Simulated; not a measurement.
A surface is cut from this relaxed crystal of TiCl3:

```cif
data_structure
_symmetry_space_group_name_H-M 'R-3:H'
_symmetry_Int_Tables_number 148
_cell_length_a 5.9613
_cell_length_b 5.9613
_cell_length_c 17.6065
_cell_angle_alpha 90.000
_cell_angle_beta 90.000
_cell_angle_gamma 120.000
_cell_volume 541.86
loop_
_atom_site_label
_atom_site_type_symbol
_atom_site_symmetry_multiplicity
_atom_site_Wyckoff_symbol
_atom_site_fract_x
_atom_site_fract_y
_atom_site_fract_z
_atom_site_occupancy
Ti1 Ti 6 c 0.33333 0.66667 0.00009 1
Cl1 Cl 18 f 0.65791 0.00032 0.07969 1
```

Miller indices refer to the conventional cell of R-3 (No. 148), a = 5.961 Å, b = 5.961 Å, c = 17.606 Å, α = 90.00°, β = 90.00°, γ = 120.00°.

Consider the (001) slab of 6 planes, 8.7 Å thick with 15 Å of vacuum as cut; outer planes Cl (top) and Cl (bottom), all atoms relaxed.

These are results of DFT PBE+D3(BJ), scalar-relativistic, plane waves, PAW, not measurements. Plane waves to 420 eV, a k mesh through Γ of 6×6×1 on the computed 16-atom cell and Gaussian smearing (0.10 eV); collinear spin. A dipole correction removes the field between periodic images along c.

Q: Predict the surface energy (mean of both faces).

A: 0.12 J/m².

Q: Estimate the work function.

A: 5.21 eV.

Q: Estimate the sequence of site moments over 0.05 μB in size, bottom to top.

A: Ti 0.76, Ti 0.76, Ti 0.76, Ti 0.76 μB.

Q: The top two planes lie 1.403 Å apart in the bulk. How does relaxation change this?

A: The spacing becomes 1.414 Å (+0.8 %).

Wall time of the runs, where recorded: PBE+D3(BJ) single point (2 runs, 8 to 16 atoms), 64 to 77 s each on 1 to 2 threads; PBE+D3(BJ) relaxation (16 atoms), 1.7 min on 2 threads; PBE+D3(BJ) cell relaxation (8 atoms), 4.6 min on one thread. They ran on Arm Neoverse V1 or Arm Neoverse V2. This isn't a like-for-like benchmark. The hosts were shared with other jobs. The program was a development build.
